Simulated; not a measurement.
YSb:

```xyz
2
Lattice="0.0000 3.0950 3.0950 3.0950 0.0000 3.0950 3.0950 3.0950 0.0000" Properties=species:S:1:pos:R:3 pbc="T T T"
Sb    0.0000    0.0000    0.0000
Y     3.0950    3.0950    3.0950
```

* Program: an electronic-structure code
* Task: relaxation of cell and atoms
* Functional: BLYP
* Potentials or basis: all-electron LAPW, scalar-relativistic
* Basis error allowed: 0.001 eV/atom
* k mesh: 8 × 8 × 8
* Occupations: fermi-dirac, width 0.05 eV
* Spin: no spin polarisation

At the start: volume 29.65 Å³/atom.

**Question.** How do energy, volume and symmetry change on relaxing?

**Answer.** Over 5 steps the energy falls by 18.2 meV/atom and the volume is 31.39 Å³/atom (+5.9 %); space group Fm-3m (No. 225, to 0.05 Å).

Step by step:
| step | energy change (eV) | largest force (eV/Å) | volume (Å³) |
| --- | --- | --- | --- |
| 1 | 0.0000 | 0.0000 | 59.29 |
| 2 | -0.0191 | 0.0000 | 65.43 |
| 3 | -0.0363 | 0.0000 | 63.03 |
| 4 | -0.0364 | 0.0000 | 62.79 |
| 5 | -0.0364 | 0.0000 | 62.79 |

Final structure:
```
Sb Y
1.0
     0.00000    3.15459    3.15459
     3.15459    0.00000    3.15459
     3.15459    3.15459    0.00000
Sb Y
1 1
Direct
  0.00000 0.00000 0.00000
  0.50000 0.50000 0.50000
```

Time and hardware: the BLYP cell relaxation behind this (2 atoms in its input) took 19 s (wall time) on one thread of Intel Xeon Platinum 8488C (Sapphire Rapids), with a peak memory of 0.35 GiB. The host was shared, so the time is rough. The program was a development build.
